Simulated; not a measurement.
Coordination and Li-7 quadrupole coupling in Li₈PbO₆

Cell: a COD entry, its atoms then relaxed with PBE in this cell.

```cif
data_Li8PbO6
_symmetry_space_group_name_H-M 'R-3:H'
_symmetry_Int_Tables_number 148
_cell_length_a 5.5430
_cell_length_b 5.5430
_cell_length_c 15.6300
_cell_angle_alpha 90.000
_cell_angle_beta 90.000
_cell_angle_gamma 120.000
loop_
_atom_site_label
_atom_site_type_symbol
_atom_site_symmetry_multiplicity
_atom_site_Wyckoff_symbol
_atom_site_fract_x
_atom_site_fract_y
_atom_site_fract_z
Li1 Li 6 c 0.0000 0.0000 0.3488
Li3 Li 18 f 0.3165 0.3531 0.4545
Pb Pb 3 a 0.0000 0.0000 0.0000
O O 18 f 0.6806 0.6603 0.4177
```

One atom of each set is listed; the run and its k-mesh use a cell of 15 atoms with edges of 6.11, 6.11, 6.11 Å.

Method: Kohn–Sham DFT, PBE, plane waves and PAW, scalar-relativistic, 420 eV cutoff, Γ-centred 4×4×4 k-points, Fermi–Dirac smearing 0.02 eV.

Q(Li-7) = -40.10 mb.

Question: Rank these Li sites by |C_Q|, smallest first.
A. Li1: 6 O at 2.12–2.49 Å; also 6 Li at 2.49–2.73 Å
B. Li3: 4 O at 1.87–2.00 Å; also 1 O at 3.22 Å

Answer: A (0.064 MHz, η = 0.00), B (0.091 MHz, η = 0.78).

An axis of threefold or higher order runs through Li1, so V_zz lies along it and η is zero. Like point charges on the first shell alone (each adding as 1/d³) would give the same order.

With these PAW files V_zz is typically within 2 to 3 % of all-electron values, but misses above 10 % occur on Li.

The run behind this (15 atoms in its input) took 23 s of wall time on one thread of Arm Neoverse V2, with a peak memory of 0.52 GiB. Command: `dft run input.yaml --threads 1 --pin off --max-ram 3072MiB --backend cpu --events-out ev --progress --plain --runs-dir out`. The host was shared, so the time is rough. The program was a development build.
